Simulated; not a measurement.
Structures of RbCl: which is lowest?

Plane-wave DFT with scalar-relativistic PAW potentials, cutoff 420 eV, Γ-centred meshes chosen by cell and gap, Gaussian smearing with energies taken to zero width. Every cell was relaxed (cell and atoms) in a run of its own, within the symmetry of its start. Functional: PBEsol.

Relaxed structures (starts from databases or built by putting these elements on another compound's sites):
A. Fm-3m, 2 atoms in the computed cell, a = 6.540 Å; sites (symmetry × multiplicity) Rb m-3m × 4, Cl m-3m × 4; start: database
B. Pm-3m, 2 atoms in the computed cell, a = 3.885 Å; sites (symmetry × multiplicity) Rb m-3m × 1, Cl m-3m × 1; start: database

Q: Rank them by energy. Could pressure change the order?

A:
| structure | group | E − E(lowest) (meV/atom) | V (Å³/atom) | gap on mesh (eV) |
| --- | --- | --- | --- | --- |
| A | Fm-3m | 0.0 | 34.97 | 4.90 |
| B | Pm-3m | 34 | 29.32 | 4.95 |

A is lowest, 34 meV/atom under B. B is denser by 5.65 Å³/atom, so pressure favours it: ΔE/ΔV, with ΔE in eV and 1 eV/Å³ = 160.2 GPa, gives about 1.0 GPa for equal enthalpy if both cells were rigid, a rough figure since the two compress differently. Other structures may lie lower than all of these, and vibrations aren't counted.

Timing: of two timed runs behind this (PBEsol cell relaxation; inputs of 2 atoms), the shorter needed 1.6 s of wall time and the longer 3.7 s, on 1 to 4 threads of Intel Xeon 6975P-C (Granite Rapids) or Intel Xeon Platinum 8488C (Sapphire Rapids). The hosts were shared with other jobs. The program was a development build.
